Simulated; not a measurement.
# Run on HfCo (Pm-3m) — parallel moments

Theory: DFT, PBE, all-electron LAPW, scalar-relativistic.

Command: `dft run input.yaml --threads 2 --pin off --max-ram 6144MiB --backend cpu --events-out ev --progress --plain --runs-dir out`

```yaml
crystal:
  lattice:
    - [0.0, 3.164, 3.164]
    - [3.164, 0.0, 0.0]
    - [0.0, 3.164, -3.164]
  atoms:
    - { symbol: Hf, position: [0.5, 0.5, 0.0] }
    - { symbol: Hf, position: [0.0, 0.5, 0.5] }
    - { symbol: Co, position: [0.0, 0.0, 0.0], spin: 1.1 }
    - { symbol: Co, position: [0.5, 0.0, 0.5], spin: 1.1 }
magnetization:
  spin_polarized: true
kpoints:
  mp_grid: { grid: [6, 8, 6] }
scf:
  occupations: { method: fermi_dirac, width: 0.05 }
  lower_state_search: "off"
hamiltonian:
  xc: pbe
  pseudopotentials: { kind: all_electron, lapw: { basis_error: 0.0005 } }
output:
  forces: true
  stress: true
  eigenvalues: true
  populations: true
```

Log:

```
Hf: projections on atomic orbitals take those of the free atom 1s2 2s2 2p6 3s2 3p6 3d10 4s2 4p6 4d10 4f14 5s2 5p6 5d2 6s2, of charge +0.00 (hamiltonian.pseudopotentials.projection_atoms)
Co: projections on atomic orbitals take those of the free atom 1s2 2s2 2p6 3s2 3p6 3d7 4s2, of charge +0.00 (hamiltonian.pseudopotentials.projection_atoms)
LAPW: plane waves up to 8.768 Å⁻¹, error target 5.0e-4 eV per atom; small_component_spin mean_spin; Co in spheres of 1.313 Å, 17 of its electrons in bands, Dirac shells []; Hf in spheres of 1.427 Å, 42 of its electrons in bands, Dirac shells [] (how accurate: hamiltonian.pseudopotentials.lapw.basis_error, Limitations)
Engine: dft
Pseudopotentials: kind: all_electron
Pseudopotential: Hf, LAPW, valence charge 42, lapw/all_electron/scalar/gaussian/Hf, Koelling and Harmon's equation, gaussian nucleus
Pseudopotential: Co, LAPW, valence charge 17, lapw/all_electron/scalar/gaussian/Co, Koelling and Harmon's equation, gaussian nucleus
Functional definition: PBE
  parameter kappa = 0.804
  parameter beta = 0.06672455060314922
  exchange = pbe_x(kappa = kappa, mu = beta*pi^2/3)
  correlation = pbe_c(beta = beta)
Crystal: 4 atoms, lattice volume = 63.349 Å³
Basis set: ecut = 292.9158708573479 eV, 721 PW (Γ), exchange–correlation at level 2
Bands: 73, of which v1, the nominal top of the filled ones, is band 59 counted from 1 (58 counted from 0)
Symmetry: 32 space group operations
Space group: Pm-3m (ITA 221), of the structure as read, at distance tolerance 4.0e-5 Å
Magnetic group: BNS 221.92 (UNI 1594), of the structure as read, at distance tolerance 4.0e-5 Å
k-points: 50 of 288
Non-local potential: Hf, projectors of the file, none
Non-local potential: Co, projectors of the file, none
Initial density: superposition of atomic densities (chi_scale 0.1, normalization cell)
Starting moments: Σ|m| = 2.2 μB on 2 of 4 sites
Initial wavefunctions: plane waves of lowest kinetic energy (no species holds an atomic orbital)
Functional: x = pbe(κ = 0.804, μ = 0.2195149727645171), c = pbe(β = 0.06672455060314922)
iter 1 solved again at ethr=7.83e-3 eV; its pass at ethr=1.00e-1 eV (dr2=9.24e0 eV) is discarded
SCF iter   1: F=—  HF=-896339.908447 eV  |F-HF|=—  |Δ(HF+E_count)|=         —  Δρ=5.94e-2 (↑3.23e-2 ↓5.94e-2)  dr2=9.23e0  dr2_m=2.35e-1  M=0.568 μB ∫|m|=0.859 μB  β_m=0.30  ethr=7.83e-3  ⟨swp⟩=2.0  Hψ=43787  notcnv=0
preconditioner: auto → Kerker (q_TF=auto, 3.026 Å⁻¹)  [metal: Δε(μ)=0.008 eV  Ē_g=15.688 eV  σ=0.050 eV  W_gap=0.04  n_scr=30 (ndim 8)  ℏωp=37.9 eV  f_vac=0.000  D(μ)=2.84/eV (n_scr^D=30)]
[...]
the basis was enlarged: its passes take 1.9 MiB over the memory plan, 2 of 2 planned eigensolver slots
[...]
SCF iter  18: F=—  HF=-896337.199086 eV  |F-HF|=—  |Δ(HF+E_count)|=   2.15e-7  Δρ=3.87e-5 (↑3.87e-5 ↓3.41e-5)  dr2=2.28e-6  dr2_m=6.69e-8  M=1.854 μB ∫|m|=2.457 μB  β_m=0.49  ethr=3.56e-9  ⟨swp⟩=2.0  Hψ=21411  notcnv=0
SCF iter  19: F=—  HF=-896337.199087 eV  |F-HF|=—  |Δ(HF+E_count)|=   5.36e-7  Δρ=2.58e-5 (↑2.23e-5 ↓2.58e-5)  dr2=1.54e-6  dr2_m=3.12e-8  M=1.854 μB ∫|m|=2.458 μB  β_m=0.58  ethr=1.94e-9  ⟨swp⟩=2.0  Hψ=21410  notcnv=0
SCF iter  20: F=—  HF=-896337.199087 eV  |F-HF|=—  |Δ(HF+E_count)|=   2.27e-8  Δρ=1.20e-5 (↑7.64e-6 ↓1.20e-5)  dr2=4.38e-7  dr2_m=5.04e-9  M=1.854 μB ∫|m|=2.458 μB  β_m=0.62  ethr=1.30e-9  ⟨swp⟩=2.0  Hψ=21410  notcnv=0
SCF iter  21: F=-896337.199087 eV  HF=-896337.199087 eV  |F-HF|=1.85e-8  |Δ(HF+E_count)|=   5.45e-8  Δρ=2.85e-6 (↑2.66e-6 ↓2.85e-6)  dr2=3.82e-8  dr2_m=4.90e-11  M=1.854 μB ∫|m|=2.458 μB  ethr=3.71e-10  ⟨swp⟩=2.0  Hψ=21410  notcnv=0
[...]
Fermi energy:    21.007031 eV
--- Per-component energies (eV) ---
  E_band       = -8124.201869
  E_kinetic    = 989924.533660
  E_xc         = -20080.778235
  E_electrostatic = -1866180.933563  (all electrons and nuclei)
  E_smearing   = -0.020949  (= −TS)
  E_closure    = 0.000000  (closes the sum)
  E_atoms      = -896304.420585  (free atoms, spherical and without spin; not in F)
  Σ components = -896337.199087   (vs F -896337.199087, Δ=0.00e0)
  Basis errors (estimates in eV, not in F): energy 1.3e-4 per atom: plane waves 1.1e-4 (5.7e-5 summed), levels above the bands 2.1e-85, relativity 2.5e-8, radial functions 2.2e-5, core shells 2.9e-8; eigenvalues (radial functions only) 1.2e-6; not estimated: angular momenta, meshes, grids; target (lapw.basis_error) 5.0e-4; muffin-tin radii Co 1.313 Å, Hf 1.427 Å
--- Forces (eV/Å), atoms counted from 1 ---
  atom   1  Hf     0.00000000    -0.00000000     0.00000000
  atom   2  Hf     0.00000000     0.00000000    -0.00000000
  atom   3  Co    -0.00000000     0.00000000    -0.00000000
  atom   4  Co    -0.00000000    -0.00000000     0.00000000
  max |Σ_I F_I| component: 4.93e-31 eV/Å
--- Stress (GPa, compression-positive) ---
        1.324183      -0.000000       0.000000
       -0.000000       0.782687       0.000000
        0.000000       0.000000       0.782687
  P = ⅓ Tr σ = 0.9632 GPa (9.632 kbar)
--- Band table (eV; the first three rows and the last of 100) ---
  k-point 0 ↑: bands = ["-352.4834", "-352.4834", "-352.4823", "-352.4823", "-352.4823", "-352.4823", "-180.3546", "-180.3546", "-180.3535", "-180.3535", "-180.3454", "-180.3454", "-180.3454", "-180.3454", "-180.3443", "-180.3443", "-74.6773", "-74.6762", "-40.9231", "-40.8813", "-37.9594", "-37.9594", "-37.9527", "-37.9508", "-37.9492", "-37.9492", "-9.7975", "-9.7975", "-9.4082", "-9.4058", "-9. …
  k-point 1 ↑: bands = ["-352.4834", "-352.4834", "-352.4823", "-352.4823", "-352.4823", "-352.4823", "-180.3546", "-180.3546", "-180.3535", "-180.3535", "-180.3454", "-180.3454", "-180.3454", "-180.3454", "-180.3443", "-180.3443", "-74.6773", "-74.6763", "-40.9207", "-40.8844", "-37.9587", "-37.9582", "-37.9525", "-37.9509", "-37.9499", "-37.9494", "-9.7767", "-9.7721", "-9.4379", "-9.4330", "-9. …
  k-point 2 ↑: bands = ["-352.4834", "-352.4834", "-352.4823", "-352.4823", "-352.4823", "-352.4823", "-180.3546", "-180.3546", "-180.3535", "-180.3535", "-180.3454", "-180.3454", "-180.3454", "-180.3454", "-180.3443", "-180.3443", "-74.6770", "-74.6765", "-40.9137", "-40.8927", "-37.9568", "-37.9553", "-37.9522", "-37.9517", "-37.9512", "-37.9503", "-9.7162", "-9.7021", "-9.5210", "-9.5063", "-9. …
  k-point 49 ↓: bands = ["-352.4854", "-352.4854", "-352.4840", "-352.4840", "-352.4840", "-352.4840", "-180.3584", "-180.3584", "-180.3571", "-180.3571", "-180.3470", "-180.3470", "-180.3470", "-180.3470", "-180.3457", "-180.3457", "-73.4256", "-73.4256", "-40.9084", "-40.9084", "-36.7446", "-36.7446", "-36.7336", "-36.7336", "-36.7316", "-36.7316", "-9.8440", "-9.8440", "-9.8381", "-9.8381", "-9 …
--- Löwdin populations: 4 sites ---
  site symbol       q [e]    m [muB]
     0     Hf     72.0862    -0.1010
     1     Hf     72.0862    -0.1010
     2     Co     26.6429     1.0629
     3     Co     26.6429     1.0629
  spilling = 0.002736 (of n_electrons = 198.000000)
```

populations.tsv:

```
# site	symbol	l	j	q_up	q_dn
# orbitals = lowdin
# n_electrons = 198.000000
# spilling = 0.002736
# projection_atom_Hf: 1s2 2s2 2p6 3s2 3p6 3d10 4s2 4p6 4d10 4f14 5s2 5p6 5d2 6s2
# projection_atom_Co: 1s2 2s2 2p6 3s2 3p6 3d7 4s2
0	Hf	0_1S	-	1.000000	1.000000
0	Hf	0_2S	-	0.999991	0.999991
0	Hf	0_3S	-	0.999888	0.999888
0	Hf	0_4S	-	0.998837	0.998838
0	Hf	0_5S	-	0.980437	0.980432
0	Hf	0_6S	-	0.457873	0.452274
0	Hf	1_2P	-	3.000000	3.000000
0	Hf	1_3P	-	2.999999	2.999999
0	Hf	1_4P	-	2.999953	2.999955
0	Hf	1_5P	-	2.992203	2.992913
0	Hf	2_3D	-	5.000000	5.000000
0	Hf	2_4D	-	4.999981	4.999981
0	Hf	2_5D	-	1.564610	1.670589
0	Hf	3_4F	-	6.998828	6.998731
1	Hf	0_1S	-	1.000000	1.000000
1	Hf	0_2S	-	0.999991	0.999991
1	Hf	0_3S	-	0.999888	0.999888
1	Hf	0_4S	-	0.998837	0.998838
1	Hf	0_5S	-	0.980437	0.980432
1	Hf	0_6S	-	0.457873	0.452274
1	Hf	1_2P	-	3.000000	3.000000
1	Hf	1_3P	-	2.999999	2.999999
1	Hf	1_4P	-	2.999953	2.999955
1	Hf	1_5P	-	2.992203	2.992913
1	Hf	2_3D	-	5.000000	5.000000
1	Hf	2_4D	-	4.999981	4.999981
1	Hf	2_5D	-	1.564610	1.670589
1	Hf	3_4F	-	6.998828	6.998731
2	Co	0_1S	-	0.999988	0.999988
2	Co	0_2S	-	0.999369	0.999371
2	Co	0_3S	-	0.985172	0.985355
2	Co	0_4S	-	0.430058	0.399789
2	Co	1_2P	-	2.999992	2.999992
2	Co	1_3P	-	2.996913	2.996685
2	Co	2_3D	-	4.441446	3.408808
3	Co	0_1S	-	0.999988	0.999988
3	Co	0_2S	-	0.999369	0.999371
3	Co	0_3S	-	0.985172	0.985355
3	Co	0_4S	-	0.430058	0.399789
[...]
```

Site moments (μB): Hf1 -0.08, Hf2 -0.08, Co3 1.08, Co4 1.08. Cell moment 1.85 μB.

The magnetic group in the log treats spin as a scalar label, without spin–orbit coupling.

The runs typed with the search for lower states off end where their start leads. Spin–orbit coupling is left out although heavy atoms are present. These are results for the start and cell typed. The real compound can order otherwise, in a larger cell, or not at all, since semilocal functionals at zero temperature often overstate magnetism.

It took 2.2 min on 2 threads of Arm Neoverse V2 (shared host), peak memory 1.3 GiB.
